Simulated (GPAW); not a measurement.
# TePd (P6_3/mmc) in GPAW: band structure with PBE+U

Aim: the band structure of TePd with PBE+U.

All numbers are computed with GPAW 26.7.0; they aren't measurements. Logs are shortened: lines on timing, memory, paths and dates and some standing lists are left out, and cuts for length are marked. The log counts tension as positive stress, the text compression.

### 1 Starting point

The structure is hexagonal, space group P6_3/mmc (No. 194). Conventional cell: a = 4.152 Å, b = 4.152 Å, c = 5.672 Å, α = 90.00°, β = 90.00°, γ = 120.00°. Around Te (site symmetry -6m2) lie 6 Pd at 2.79 Å. Pd (site symmetry -3m) is surrounded by 6 Te at 2.79 Å and 2 Pd at 2.84 Å.

### 2 Band structure, PBE+U

The input, run.py:

```python
from ase.dft.bandgap import bandgap
from ase.io import read, write
from ase.units import GPa
from gpaw import GPAW, PW

atoms = read('POSCAR')

calc = GPAW(mode=PW(600),
            xc='PBE',
            kpts={'size': (5, 5, 4), 'gamma': True},
            occupations={'name': 'fermi-dirac', 'width': 0.05},
            setups={'Pd': ':d,2.0'},
            nbands=39,
            convergence={'density': 1e-05, 'energy': 1e-05},
            maxiter=150,
            txt='gpaw.txt')
atoms.calc = calc
energy = atoms.get_potential_energy()
forces = atoms.get_forces()
stress = atoms.get_stress()
calc.write('gs.gpw')
write('result.traj', atoms)
print(f'Energy: {energy:.6f} eV')
print('Forces (eV/A):')
print(forces.round(4))
print('Stress (GPa):', (stress / GPa).round(3))
print('Fermi level:', round(calc.get_fermi_level(), 4), 'eV')
print(f'Gap: {bandgap(calc)[0]:.4f} eV, direct: {bandgap(calc, direct=True)[0]:.4f} eV')

path = atoms.cell.bandpath('GMKGALHA,LM,KH', npoints=60, eps=1e-4)
bs_calc = calc.fixed_density(kpts=path, symmetry='off', nbands=58,
                             convergence={'bands': 'CBM+6.0', 'eigenstates': 1e-6}, txt='bands.txt')
bs = bs_calc.band_structure()
bs.write('bs.json')
print(f'Gap on the path: {bandgap(bs_calc)[0]:.4f} eV')
```

The input, POSCAR:

```
TePd
1.0
    4.1521000000      0.0000000000      0.0000000000
   -2.0760500000      3.5958240791      0.0000000000
    0.0000000000      0.0000000000      5.6719000000
Te Pd
2 2
Direct
    0.6666666667      0.3333333333      0.7500000000
    0.3333333333      0.6666666667      0.2500000000
    0.0000000000      0.0000000000      0.5000000000
    0.0000000000      0.0000000000      0.0000000000
```

Potentials or basis: GPAW PAW data sets (gpaw-data 1.2.1), pw.

On the command line:

```sh
OMP_NUM_THREADS=1 python run.py
```

gpaw.txt:

```text
__  _  _
 | _ |_)|_||  |
 |__||  | ||/\| - 26.7.0

Input parameters:
  mode=PW(ecut=600.0),
  convergence={'density': 1e-05, 'energy': 1e-05},
  kpts=MonkhorstPack(size=(5, 5, 4), gamma=True),
  maxiter=150,
  nbands=39,
  occupations=Occupations(name='fermi-dirac', width=0.05),
  setups={'Pd': ':d,2.0'},
  xc=XC(name='PBE')

Diagonalizing LCAO Hamiltonian
Converting LCAO to pw mode

             Te

       PdTe

       Pd

Atoms  # Å, Bohr magnetons
|   | symbol |         x |        y |        z |    initial magnetic moments |
|---|--------|-----------|----------|----------|-----------------------------|
| 0 |     Te |  2.076050 | 1.198608 | 4.253925 | ( 0.0000,  0.0000,  0.0000) |
| 1 |     Te | -0.000000 | 2.397216 | 1.417975 | ( 0.0000,  0.0000,  0.0000) |
| 2 |     Pd |  0.000000 | 0.000000 | 2.835950 | ( 0.0000,  0.0000,  0.0000) |
| 3 |     Pd |  0.000000 | 0.000000 | 0.000000 | ( 0.0000,  0.0000,  0.0000) |

Unit cell  # Å
| periodic |         x |        y |        z |  lengths |     angles |
|----------|-----------|----------|----------|----------|------------|
|      yes |  4.152100 | 0.000000 | 0.000000 | 4.152100 |  90.000000 |
|      yes | -2.076050 | 3.595824 | 0.000000 | 4.152100 |  90.000000 |
|      yes |  0.000000 | 0.000000 | 5.671900 | 5.671900 | 120.000000 |

Number of symmetries: 12
Symmetry operations  # r_c * U_cc + t_c -> r_c
|    | kind |            matrix            |
|----|------|------------------------------|
|  0 |  σ   |  1, 1, 0,  0,-1, 0,  0, 0, 1 |
|  1 |  S6  |  1, 1, 0, -1, 0, 0,  0, 0,-1 |
|  2 |  E   |  1, 0, 0,  0, 1, 0,  0, 0, 1 |
|  3 |  C2  |  1, 0, 0, -1,-1, 0,  0, 0,-1 |
|  4 |  C2  |  0, 1, 0,  1, 0, 0,  0, 0,-1 |
|  5 |  C3  |  0, 1, 0, -1,-1, 0,  0, 0, 1 |
|  6 |  S6  |  0,-1, 0,  1, 1, 0,  0, 0,-1 |
|  7 |  σ   |  0,-1, 0, -1, 0, 0,  0, 0, 1 |
|  8 |  σ   | -1, 0, 0,  1, 1, 0,  0, 0, 1 |
|  9 |  i   | -1, 0, 0,  0,-1, 0,  0, 0,-1 |
| 10 |  C3  | -1,-1, 0,  1, 0, 0,  0, 0, 1 |
| 11 |  C2  | -1,-1, 0,  0, 1, 0,  0, 0,-1 |

BZ-sampling:
  Number of BZ points: 100
  Number of IBZ points: 17

  Monkhorst-Pack size: [5, 5, 4]
  Monkhorst-Pack shift: [0.0, 0.0, 0.125]

K-points  # in reciprocal-cell coordinates
|     |                                coordinates |     weight |
|-----|--------------------------------------------|------------|
|   0 | (  0.00000000,   0.00000000,   0.00000000) | 0.01000000 |
|   1 | (  0.00000000,   0.00000000,   0.25000000) | 0.02000000 |
|   2 | (  0.00000000,   0.00000000,   0.50000000) | 0.01000000 |
|   3 | (  0.20000000,   0.00000000,  -0.25000000) | 0.06000000 |
|   4 | (  0.20000000,   0.00000000,   0.00000000) | 0.06000000 |
|   5 | (  0.20000000,   0.00000000,   0.25000000) | 0.06000000 |
|   6 | (  0.20000000,   0.00000000,   0.50000000) | 0.06000000 |
|   7 | (  0.40000000,  -0.20000000,   0.00000000) | 0.06000000 |
|   8 | (  0.40000000,  -0.20000000,   0.25000000) | 0.12000000 |
|   9 | (  0.40000000,  -0.20000000,   0.50000000) | 0.06000000 |
| ... |                                            |            |
|  16 | (  0.40000000,   0.40000000,   0.50000000) | 0.06000000 |

Plane wave coefficients: 2878
Cutoff: 600.0 eV

Spin-components: 1 (collinear spins)
Bands:           39
Projectors:      22
Spin-degeneracy: 2
Datatype:        complex128

Parallelization:
  kpt:    1
  domain: 1
  band:   1

Density:
  Valence electrons: 44.0
  Components: 1
  Grid points: [24 24 35]
  Charge: 0.0  # |e|

Potential:
  Grid points: [24 24 35]

species:
  Te:
    name:    Tellurium
    Z:       52.0
    valence: 6
    core:    46
    charge:  0.0  # [|e|]
    compensation charges:
      type: gauss
      rc: 0.36  # [Å]
      lmax: 2
    cutoffs:
      filter: 2.09  # [Å]
      core: 3.17  # [Å]
    projectors
    | kind |    occ | energy [eV] | rcut [Å] |
    |------|--------|-------------|----------|
    |   5s |  2.000 |     -15.089 |    1.180 |
    |   5p |  4.000 |      -5.955 |    1.196 |
    |    s |        |      12.123 |    1.180 |
    |    p |        |      21.256 |    1.196 |
    |    d |        |       0.000 |    1.238 |

    Using partial waves for Te as LCAO basis

  Pd:
    name:    Palladium
    Z:       46.0
    valence: 16
    core:    30
    charge:  0.0  # [|e|]
    Hubbard: {U: 2.0,  # eV
              l: 2,
              scale: True}
    compensation charges:
      type: gauss
      rc: 0.38  # [Å]
      lmax: 2
    cutoffs:
      filter: 2.38  # [Å]
      core: 2.28  # [Å]
    projectors
    | kind |    occ | energy [eV] | rcut [Å] |
    |------|--------|-------------|----------|
    |   5s |  0.000 |      -3.315 |    1.228 |
    |   4p |  6.000 |     -51.209 |    1.360 |
    |   5p |  0.000 |      -0.314 |    1.360 |
    |   4d | 10.000 |      -4.047 |    1.228 |
    |    s |        |      23.896 |    1.228 |
    |    d |        |      23.165 |    1.228 |

    Using partial waves for Pd as LCAO basis

Reference energy: -644036.348304  # eV

eigensolver:
  PPCG
  Converge bands: occupied
  niter=2

density mixing:
  MSR1-Mixer
  Pratt-step length: 0.05
  Maximum mixing coefficient: 0.75
  Old densities: 10
  SVD Regularization: 0.005
  Good broyden scale: 1.0
  Trust region scale: 1.0
  Backstep threshold: 4.0
  History deletion threshold: 6.0
  Fourier metric: weight=20.0, sigma=0.015

occupation numbers:
  Fermi-Dirac:
    width: 0.0500  # eV

poisson solver:
  ecut: 4800.0  # eV

xc functional:
  name: PBE with 2 nearest neighbor stencil

convergence criteria:
[... 6 lines left out ...]
|iter     | |      energy | eigst |  dens |
|---------|-|-------------|-------|-------|
|iter:   1| |  -15.962272 | +0.54 |       |
|iter:   2| |  -15.553657 | -1.28 | -1.12 |
|iter:   3| |  -14.677186 | -1.02 | -1.18 |
|iter:   4| |  -14.543896 | -2.11 | -1.72 |
|iter:   5| |  -14.547939 | -3.08 | -2.01 |
|iter:   6| |  -14.541031 | -3.61 | -2.37 |
|iter:   7| |  -14.540968 | -4.80 | -2.90 |
|iter:   8| |  -14.541075c| -5.29 | -3.21 |
|iter:   9| |  -14.541082c| -6.72 | -3.96 |
|iter:  10| |  -14.541083c| -7.89c| -4.42 |
|iter:  11| |  -14.541083c| -8.94c| -5.33c|

Converged in 11 steps
Energy contributions relative to reference atoms: (reference = -644036.348304)

Energy contributions:
  Kinetic:          28.097400
  Coulomb:         -31.944603
  Zero:             -0.312259
  External:          0.000000
  Xc:              -10.374162
  Entropy:          -0.014918
  Spinorbit:         0.000000
  ----------------------------
  Free energy:     -14.548542
  Extrapolated:    -14.541083

dipole moment: (-12.156551, -21.055764, -16.606313)  # |e|*Ang

Fermi level: 8.781
Eigenvalues  # (at kpt = [0.000, 0.000, 0.000])
| band index |      eig [eV] | occ [0-2] |
|------------|---------------|-----------|
|          0 |       -40.881 |     2.000 |
|        ... |               |           |
|         13 |         4.774 |     2.000 |
|         14 |         5.318 |     2.000 |
|         15 |         5.318 |     2.000 |
|         16 |         6.301 |     2.000 |
|         17 |         6.301 |     2.000 |
|         18 |         7.795 |     2.000 |
[... 8 lines left out ...]
|         27 |        14.193 |     0.000 |
|         28 |        17.237 |     0.000 |
|        ... |               |           |
|         38 |        20.827 |     0.000 |

No gap
No difference between direct/indirect transitions

Forces  # eV/Ang
|        x |        y |        z |
|----------|----------|----------|
|  0.00000 | -0.00000 | -0.00016 |  # Te   0
|  0.00000 |  0.00000 |  0.00016 |  # Te   1
| -0.00000 |  0.00000 |  0.00000 |  # Pd   2
| -0.00000 |  0.00000 |  0.00000 |  # Pd   3

Stress tensor  # eV/Ang^3
|         x |         y |         z |
|-----------|-----------|-----------|
| -0.020724 |  0.000000 |  0.000000 |
|  0.000000 | -0.020724 |  0.000000 |
|  0.000000 |  0.000000 | -0.021403 |

# Writing to gs.gpw (mode='')
```

Wall time 2.2 min (1 thread of AMD EPYC 7B13 (Zen 3), shared host); peak memory 0.43 GiB.

What came out:

```yaml
Free_energy: -14.5485 eV
Pressure: 3.4 GPa
Band_gap_along_the_path: none (metal or under the smearing width)
```

Stress tensor (GPa, compression positive):
```
3.32 0.00 0.00
0.00 3.32 0.00
0.00 0.00 3.43
```

Levels at the corners of the path, in eV from the Fermi level:
```tsv
point	band 18	band 19	band 20	band 21	band 22	band 23	band 24	band 25	band 26	band 27
Γ	-2.48	-0.99	-0.99	-0.59	0.53	1.72	1.72	2.53	3.58	5.41
M	-3.05	-2.66	-2.49	-2.45	-1.67	0.74	2.21	3.98	4.22	5.17
K	-2.59	-2.59	-2.44	-1.19	-1.19	-0.54	-0.54	3.17	6.14	7.39
Γ	-2.48	-0.99	-0.99	-0.59	0.53	1.72	1.72	2.53	3.58	5.41
A	-3.45	-1.88	-1.88	0.84	0.84	0.84	0.84	4.62	4.62	6.06
L	-3.17	-2.94	-2.94	-0.46	-0.46	0.44	0.44	3.57	3.57	6.60
H	-3.31	-2.46	-2.46	-2.26	-2.26	2.06	2.06	5.48	5.48	5.87
A	-3.45	-1.88	-1.88	0.84	0.84	0.84	0.84	4.62	4.62	6.06
L	-3.17	-2.94	-2.94	-0.46	-0.46	0.44	0.44	3.57	3.57	6.60
M	-3.05	-2.66	-2.49	-2.45	-1.67	0.74	2.21	3.98	4.22	5.17
K	-2.59	-2.59	-2.44	-1.19	-1.19	-0.54	-0.54	3.17	6.14	7.39
H	-3.31	-2.46	-2.46	-2.26	-2.26	2.06	2.06	5.48	5.48	5.87
```

Caveat: spin-orbit coupling is left out, which moves the levels of the heavy elements; U without spin polarisation on a metal has little footing; the U is typed as a test and isn't derived for this compound.
